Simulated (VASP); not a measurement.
Set up this calculation in VASP 6.6.1, as the native input.

```yaml
Task: single point
Functional: PBE
Potentials_or_basis: VASP PAW PBE potentials, release 64 (Nb_sv_GW, H_GW)
Cutoff: 500 eV
k_mesh: 5 × 5 × 5
Occupations: gaussian, width 0.02 eV
Spin: no spin polarisation
Further_INCAR_settings: ALGO = Normal; EDIFF = 1e-06
```

The structure of NbH2 lies in POSCAR:

```
NbH2
1.0
    0.0000000000      2.2815000000      2.2815000000
    2.2815000000      0.0000000000      2.2815000000
    2.2815000000      2.2815000000      0.0000000000
Nb H
1 2
Direct
    0.0000000000      0.0000000000      0.0000000000
    0.7500000000      0.7500000000      0.7500000000
    0.2500000000      0.2500000000      0.2500000000
```

One way to write it, as run:

INCAR

```
  ALGO = Normal
  EDIFF = 1E-6
  ENCUT = 500
  GGA = PE
  ISIF = 2
  ISMEAR = 0
  LASPH = T
  LCHARG = F
  LREAL = F
  LWAVE = F
  NELM = 60
  PREC = Accurate
  SIGMA = 0.02
```

KPOINTS

```
k-points
0
Gamma
  5 5 5
```

Potentials or basis: VASP PAW PBE potentials, release 64 (Nb_sv_GW, H_GW).

The run is started by

```console
$ cat potpaw_PBE.64/Nb_sv_GW/POTCAR potpaw_PBE.64/H_GW/POTCAR > POTCAR
$ mpirun -np 1 vasp_std > vasp.out
```

It gave:

* Pressure: -1.6 GPa
* Band gap on the k mesh: none (metal or under the smearing width)

Caveat: the k mesh is coarse (spacing up to 0.48 Å⁻¹), so the values aren't converged.

It took 7 s on 1 thread of Intel(R) Xeon(R) Platinum 8259CL CPU @ 2.50GHz (Skylake/Cascade Lake), on a shared host, peak memory 0.14 GiB.
